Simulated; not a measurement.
The system is CsCaF3.

```
Cs Ca F
1.0
     4.52053    0.00000    0.00000
     0.00000    4.52053    0.00000
     0.00000    0.00000    4.52053
Cs Ca F
1 1 3
Direct
  0.00000 0.00000 0.00000
  0.50000 0.50000 0.50000
  0.50000 0.50000 0.00000
  0.50000 0.00000 0.50000
  0.00000 0.50000 0.50000
```

The cell comes from a database or a generator and needn't be the stable form of this composition.

Base run:

```yaml
Program: an electronic-structure code
Functional: PBEsol
Potentials_or_basis: all-electron LAPW, scalar-relativistic
Cutoff: 262 eV
Density_cutoff: 1046 eV
Basis_error_allowed: 0.002 eV/atom
k_mesh: 6 × 6 × 6
Occupations: fermi-dirac, width 0.05 eV
Spin: no spin polarisation
```

Its results: band gap on the k mesh 6.97 eV, indirect (least direct gap 7.00 eV); pressure -0.9 GPa.

Task: The run is repeated on the same cell with these changes: functional from PBEsol to r2SCAN. What comes out?

Result: Band gap on the k mesh 8.03 eV, indirect (least direct gap 8.05 eV); pressure -0.1 GPa.

r2SCAN gives the wider gap, since meta-GGAs in the generalised Kohn-Sham scheme recover part of the derivative discontinuity.

Caveats: spin-orbit coupling is left out, which moves the levels of the heavy elements.

Not every run made on this cell is shown here.

Wall-clock times with 5 atoms in the input: PBEsol band structure, 9.1 s; r2SCAN band structure, 11 s. They ran on 4 threads of Intel Xeon Platinum 8259CL (Skylake/Cascade Lake). Each time covers all that its run computed. The hosts were shared, so the times are rough. The program was a development build.
